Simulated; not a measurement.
**SrIr2: the effect of target pressure**

Crystal: SrIr2.

```
Ir Sr
1.0
     0.00000    3.85000    3.85000
     3.85000    0.00000    3.85000
     3.85000    3.85000    0.00000
Ir Sr
4 2
Direct
  0.12500 0.62500 0.12500
  0.12500 0.12500 0.62500
  0.62500 0.12500 0.12500
  0.12500 0.12500 0.12500
  0.75000 0.75000 0.75000
  0.50000 0.50000 0.50000
```

Alike in all runs:

| Quantity | Value |
| --- | --- |
| Program | unnamed code |
| Task | relaxation of cell and atoms |
| Functional | PBEsol |
| Potentials or basis | built-in PAW |
| Cutoff | 420 eV (not typed: the program's choice for these potentials) |
| k mesh | 6 × 6 × 6 |
| Occupations | fermi-dirac, width 0.05 eV |
| Spin | no spin polarisation |

Each run relaxes the cell or the atoms first.

```tsv
target pressure	relaxed volume (Å³/atom)
0 GPa	18.57
2 GPa	18.36
5 GPa	18.06
10 GPa	17.62
20 GPa	?
30 GPa	16.28
```

Q: What does the run with target pressure 20 GPa give?

A: Relaxed volume 16.88 Å³/atom.

Worked out: In Murnaghan's law V^(-B') rises as a straight line in P. The other rows fit best with B' = 4.3, V0 = 18.57 Å³/atom and B0 = 169 GPa, which gives 16.88 Å³/atom at 20 GPa, against the run's 16.88.

Caveats: the plane-wave basis is chosen anew once the cell has moved, so the energies of steps on either side of that aren't comparable; the PAW data sets come from PBE, with cores solved anew for the run's functional, which leaves a small shift of forces and pressure.

Run times: 6 timed runs behind this (PBEsol cell relaxation; inputs of 6 atoms) took 15 to 25 s of wall time each (median 16 s), on 2 threads of Intel Xeon Platinum 8488C (Sapphire Rapids). Launch command: `dft run input.yaml --threads 2 --pin off --max-ram 5632MiB --backend cpu --events-out ev --progress --plain --runs-dir out`. The hosts were shared, and the program was a development build.
